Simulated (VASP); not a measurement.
ZrTiO4:

```
CELL_PARAMETERS angstrom
4.72724 0.00000 0.00000
0.00000 5.07942 0.00000
0.00000 0.00000 5.62972
ATOMIC_POSITIONS crystal
Zr 0.00000 0.50000 0.42204
Zr 0.50000 0.00000 0.57796
Ti 0.00000 0.00000 0.06994
Ti 0.50000 0.50000 0.93006
O 0.73678 0.17718 0.87497
O 0.76322 0.67718 0.12503
O 0.23678 0.32282 0.12503
O 0.26322 0.82282 0.87497
O 0.28260 0.33969 0.64960
O 0.21740 0.83969 0.35040
O 0.78260 0.16031 0.35040
O 0.71740 0.66031 0.64960
```

The cell comes from a database or a generator and needn't be the stable form of this composition.

Base run:

* Program: VASP 6.6.1
* Functional: PBEsol
* Potentials or basis: VASP PAW PBE potentials, release 64 (Zr_sv, Ti_sv, O)
* Cutoff: 520 eV
* k mesh: 4 × 4 × 4
* Occupations: gaussian, width 0.5 eV
* Spin: no spin polarisation

Its results: band gap on the k mesh 2.76 eV, direct; pressure 0.2 GPa; largest force 0.006 eV/Å.

Task: The run is repeated on the same cell with these changes: potentials or basis from VASP PAW PBE potentials, release 64 (Zr_sv, Ti_sv, O) to VASP PAW PBE potentials, release 64 (Zr_sv, Ti_sv, O_h); cutoff from 520 eV to 900 eV; occupations from gaussian, width 0.5 eV to gaussian, width 0.02 eV. What comes out?

Result: Band gap on the k mesh 2.76 eV, direct; pressure -0.4 GPa; largest force 0.011 eV/Å.

Caveats: the PAW data sets were made with another functional, which shifts forces and pressure a little; the cutoff is under 1.25 times the usual one of these potentials, so pressure, stress and relaxed cells hold a basis-set (Pulay) error (some runs).

A k mesh can miss the band edges.

Time and hardware: of two timed runs behind this (PBEsol single point; inputs of 12 atoms), the shorter took 4.5 min of wall time and the longer 11 min, on one MPI rank of Intel Xeon Platinum 8375C (Ice Lake). Launch command: `mpirun -np 1 vasp_std > vasp.out`. The hosts were shared, so the times are rough.
